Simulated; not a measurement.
MoSe2 under changes of volume

One of the cells (21.829 Å³/atom); the others are scaled copies at fixed shape and fractional positions:

```
Mo Se
1.0
     1.66007    0.95844    6.85979
    -1.66007    0.95844    6.85979
     0.00000   -1.91688    6.85979
Mo Se
1 2
Cartesian
  0.0000 0.0000 13.7215
  0.0000 0.0000 5.2079
  0.0000 0.0000 8.5167
```

Measurements of this composition are mostly on another form, of space group No. 194.

- Program: an electronic-structure code
- Functional: PBE
- Potentials or basis: built-in PAW
- Cutoff: 420 eV (not typed: the program's choice for these potentials)
- k mesh: 9 × 9 × 9
- Occupations: fermi-dirac, width 0.05 eV
- Spin: no spin polarisation

```tsv
volume (Å³/atom)	energy over the lowest point (meV/atom)	pressure (GPa)	gap on the mesh (eV)	largest force (eV/Å)
20.519	44.32	9.8	1.23	1.262
20.956	22.02	6.7	1.21	0.887
21.392	7.73	3.9	1.19	0.540
21.829	0.64	1.4	1.18	0.220
22.265	0.00	-0.9	1.16	0.096
22.702	5.14	-2.9	1.14	0.368
23.139	?	?	?	?
```

Task: What does the run at 23.139 Å³/atom give?

Result: Energy over the lowest point 15.48 meV/atom; pressure -4.7 GPa; gap on the mesh 1.12 eV; largest force 0.620 eV/Å.

Worked out: A Birch-Murnaghan fit of order 3 (a polynomial in V^(-2/3)) to the other rows has its minimum at 22.09 Å³/atom with B0 = V·E''(V) = 112 GPa and B' = 4.4 at fixed shape and positions, which overstates the stiffness. It gives 15.51 meV/atom at 23.139 Å³/atom, against the run's 15.48, and -dE/dV = -4.7 GPa, against -4.7. A straight line through the other rows of the gap, of slope -0.862 eV per unit of ln V, extrapolates to 1.13 eV, against the run's 1.12.

Energies are extrapolated to zero smearing.

Caveats: odd divisions of the mesh miss points on the zone boundary, where band edges often lie, so the gap on the mesh can be too wide; forces of over 1 eV/Å show positions far from the minimum, so gaps and moduli don't describe the material at rest (some runs).

A mesh can miss the band edges. Spin-orbit coupling on Mo, Se is left out.

Time and hardware: 7 timed runs behind this (PBE single point; inputs of 3 atoms) took 7.7 to 13 s of wall time each (median 8.7 s), on 2 threads of Intel Xeon at 2.7 GHz. Launch command: `dft run input.yaml --threads 2 --pin off --max-ram 5120MiB --backend cpu --events-out ev --progress --plain --runs-dir out`. The hosts were shared, so the times are rough. The program was a development build.
